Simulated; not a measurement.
Strain response of YS

Theory: DFT r2SCAN, scalar-relativistic, plane waves, PAW. (500 eV cutoff, 14×14×10 k-mesh, Gaussian smearing of 0.10 eV, no spin polarisation)

The relaxed crystal:

```xyz
4
Lattice="2.7631 2.7631 0.0000 -2.7631 2.7631 0.0000 0.0000 0.0000 5.5262" Properties=species:S:1:pos:R:3 pbc="T T T"
Y     0.0000    2.7631    0.0000
Y     0.0000    0.0000    2.7631
S     0.0000    0.0000    0.0000
S     0.0000    2.7631    2.7631
```

Deformation: biaxial strain in the a-b plane, with the length and tilt of c and the atoms relaxed, all within the symmetry that the strain leaves. Energies are extrapolated to zero smearing. Stress is positive in compression, on the Cartesian axes of the cell above. On this cell's mesh the reference holds a stress of up to 0.12 GPa.

Strains computed: -4.5, -3.0, -1.5, +1.5, +3.0, +4.5 %.

At which strain does the energy stand 27.0 meV/atom over the relaxed crystal with σxx = -6.45, σyy = -6.45, σzz = 0.00 GPa?

+3.0 %.

Cost: 7 runs of about 28 core-minutes in all, on Arm Neoverse V1 (shared hosts).